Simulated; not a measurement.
**OsCl$_{4}$: all-electron results**

```
CELL_PARAMETERS angstrom
3.96450 -4.16300 0.00000
3.96450 4.16300 0.00000
0.00000 0.00000 3.56000
ATOMIC_POSITIONS crystal
Os 0.00000 0.00000 0.00000
Cl 0.81060 0.18940 0.50000
Cl 0.18940 0.81060 0.50000
Cl 0.28520 0.28520 0.00000
Cl 0.71480 0.71480 0.00000
```

Atom numbers follow the list: Os1, Cl2, Cl3, Cl4, Cl5.

Conventional cell: a = 7.929 Å, b = 8.326 Å, c = 3.560 Å, α = 90.00°, β = 90.00°, γ = 90.00°. Os (atom 1) is surrounded by 6 Cl at 2.26 to 2.38 Å. Cl (atom 2) is surrounded by 2 Os at 2.38 Å. Cl (atom 4) has 1 Os at 2.26 Å as nearest neighbours.

The cell is COD entry 4343760, as deposited and not checked against the literature; nothing was relaxed.

Spin–orbit coupling is left out, though it moves levels of the heavy atoms by tenths of an eV or more.

All numbers are computed: DFT, PBE, all-electron LAPW, scalar-relativistic; DFT, PBE, PAW with the program's default frozen-core files, scalar-relativistic.

For LAPW: a Γ-centred 6×6×10 k mesh, Fermi–Dirac smearing of 0.08 eV, basis error target 0.5 meV/atom, no spin polarisation. PAW takes a cutoff of 420 eV at this cell. The runs share mesh, smearing and spin set-up. Values come from LAPW unless marked.

* Pressure at this cell: 1.43 GPa
* Band gap: none at this level of theory (metallic, semimetallic, or a small gap that the functional closes)
* Stress xx, yy, zz (compression positive): 2.50, 0.74, 1.03 GPa
* Largest force: 0.161 eV/Å on Cl4
* Density of states at the Fermi level (0.2 eV bin): 7.48 states/eV per cell
* Löwdin charges (with 0.24 e of the cell spilling out of the atomic basis, so their sizes and signs hang on that basis): Os1 0.82, Cl2 -0.08, Cl4 -0.21 e
* Bader charges (from the PAW run): Os1 +1.32, Cl2 -0.32, Cl4 -0.34 e
* Volume per atom: 23.50 Å³

Run times: of two timed runs behind this (inputs of 5 atoms), the shorter needed 25 s of wall time and the longer 2.2 min, on 2 threads (processor not recorded). The program was a development build.
